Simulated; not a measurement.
Rb2PdC2 (P-3m1) from a database of computed structures was relaxed with 4 functionals, cell and atoms free, the symmetry of the start kept (meshes: PBE 6×6×4, r2SCAN 6×6×4, PBEsol 6×6×4, LDA 6×6×4). Spin-unpolarised throughout; all numbers are computed.

The r2SCAN result:
```
Rb Pd C
1.0
     5.38195    0.00000    0.00000
    -2.69098    4.66091    0.00000
     0.00000    0.00000    5.27398
Rb Pd C
2 1 2
Cartesian
  0.0000 3.1073 1.4928
  2.6910 1.5536 3.7811
  0.0000 0.0000 0.0000
  0.0000 0.0000 3.2678
  0.0000 0.0000 2.0062
```

It is trigonal, P-3m1 (No. 164); a = 5.382 Å, c = 5.274 Å in the conventional setting, 26.46 Å³ an atom. Around Rb lie 6 C at 3.15–3.58 Å; around Pd lie 2 C at 2.01 Å; around C lie 1 C at 1.26 Å and 1 Pd at 2.01 Å and 6 Rb at 3.15–3.58 Å.

Q: Order the functionals by the relaxed volume, smallest first.
A. r2SCAN
B. LDA
C. PBE
D. PBEsol

A: B (24.38 Å³/atom), D (25.82 Å³/atom), A (26.46 Å³/atom), C (27.30 Å³/atom).

Q: How does the cell change with PBEsol?

A: a = 5.332 Å, c = 5.243 Å; the volume differs by -2.4 % from r2SCAN's. Rb has 6 C at 3.12–3.56 Å; Pd has 2 C at 1.99 Å; C has 1 C at 1.27 Å and 1 Pd at 1.99 Å and 6 Rb at 3.12–3.56 Å.

Q: How does the cell change with PBE?

A: a = 5.456 Å, c = 5.295 Å; the volume differs by +3.2 % from r2SCAN's. Around Rb lie 6 C at 3.20–3.63 Å; around Pd lie 2 C at 2.01 Å; around C lie 1 C at 1.27 Å and 1 Pd at 2.01 Å and 6 Rb at 3.20–3.63 Å.

Q: Held at the r2SCAN cell, what mean stress do LDA and PBE find, and does its sign point to their own minimum?

A: Yes. LDA -2.52 GPa, and its relaxed volume is -7.9 % from r2SCAN's; PBE +1.04 GPa, and its relaxed volume is +3.2 % from r2SCAN's. Compression counts positive, so a positive stress asks for a larger cell.

Wall-clock times with 5 atoms in the input: LDA single point, 1.5 s; PBE band structure, 2.5 s; PBE relaxation, 3.6 s; PBEsol relaxation, 4 s; LDA relaxation, 5 s; r2SCAN relaxation, 8.6 s. They ran on 4 threads of Intel Xeon Platinum 8488C (Sapphire Rapids). Launch command: `dft run input.yaml --threads 4 --pin off --max-ram 5529MiB --backend cpu --events-out ev --progress --plain --runs-dir out`. The times give a sense of scale, and aren't a controlled comparison. The hosts were shared, and the program was a development build.
